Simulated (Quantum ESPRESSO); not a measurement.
The system is TiSe2.

```
Se Ti
1.0
     3.53600    0.00000    0.00000
    -1.76800    3.06227    0.00000
     0.00000    0.00000    6.00400
Se Ti
2 1
Direct
  0.66667 0.33333 0.74480
  0.33333 0.66667 0.25520
  0.00000 0.00000 0.00000
```

| Item | Value |
| --- | --- |
| Program | Quantum ESPRESSO 7.5 |
| Task | phonons |
| Functional | PBE |
| Potentials or basis | SSSP 1.3 efficiency PBE |
| Cutoff | 748 eV |
| Density cutoff | 5987 eV |
| k mesh | 8 × 8 × 4 |
| Occupations | gaussian, width 0.136 eV |
| Spin | no spin polarisation |
| Mixing beta | 0.5 |
| Most SCF iterations | 120 |
| SCF threshold | 6e-10 Ry |

The cell and the atoms were relaxed first, to 24.32 Å³/atom (a = 3.540 Å, b = 3.540 Å, c = 6.724 Å, α = 90.00°, β = 90.00°, γ = 120.00°), and the response was taken there.

Which optical modes does the crystal have at the zone centre, and which show in infrared and Raman spectra?

The optical modes are Eg + Eu + A1g + A2u. Infrared active: Eu + A2u. Raman active: Eg + A1g.

Optical modes at Γ, degenerate ones joined:
| cm⁻¹ | components | symmetry | active in |
| --- | --- | --- | --- |
| 133 | 2 | Eg | Raman |
| 148 | 2 | Eu | IR |
| 191 | 1 | A1g | Raman |
| 287 | 1 | A2u | IR |

Caveat: the mesh is thin for the phonons of a metal; the layers were relaxed without a dispersion term, so their spacing and the soft interlayer modes are unreliable; this functional lacks dispersion, which binds the layers, so the pressure and a relaxed spacing across them are unreliable.

Timing: the PBE phonon run behind this needed 16 min of wall time on one thread of AMD EPYC 9R45 (Zen 5). The host was shared, so the time is rough.
